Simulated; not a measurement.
Set up this calculation, as the native input.

- Task: relaxation of cell and atoms
- Functional: BLYP
- Potentials or basis: all-electron LAPW, scalar-relativistic
- Basis error allowed: 0.001 eV/atom
- k mesh: 8 × 8 × 8
- Occupations: fermi-dirac, width 0.05 eV
- Spin: no spin polarisation

HgSe:

```
CELL_PARAMETERS angstrom
0.00000 3.03900 3.03900
3.03900 0.00000 3.03900
3.03900 3.03900 0.00000
ATOMIC_POSITIONS crystal
Hg 0.00000 0.00000 0.00000
Se 0.75000 0.75000 0.75000
```

One way to write it, as run:

input.yaml

```yaml
crystal:
  lattice:
    - [0.0, 3.039, 3.039]
    - [3.039, 0.0, 3.039]
    - [3.039, 3.039, 0.0]
  atoms:
    - { symbol: Hg, position: [0.0, 0.0, 0.0] }
    - { symbol: Se, position: [0.75, 0.75, 0.75] }
kpoints:
  mp_grid: { grid: [8, 8, 8] }
scf:
  occupations: { method: fermi_dirac, width: 0.05 }
hamiltonian:
  xc: blyp
  pseudopotentials: { kind: all_electron, lapw: { basis_error: 0.001 } }
output:
  forces: true
  stress: true
relax:
  f_tol: 0.01
  max_steps: 60
  cell: {}
```

Potentials or basis: all-electron LAPW, scalar-relativistic.

Launch:

```sh
$ dft run input.yaml --threads 1 --pin off --max-ram 3072MiB --backend cpu --events-out ev --progress --plain --runs-dir out
```

It gave:

The relaxed volume is 33.03 Å³/atom. The relaxed cell is a = 4.538 Å, b = 4.538 Å, c = 4.538 Å, α = 60.00°, β = 60.00°, γ = 60.00°. The space group after relaxing (to 0.05 Å) is F-43m (No. 216), the energy gained by relaxing is 110.6 meV/atom and the ionic steps are 5. The pressure after relaxing is 0.0 GPa.

Caveat: the volume moved by over 15 %.

Run time: 73 s on 1 thread of Arm Neoverse V2 (shared host), peak memory 0.34 GiB.
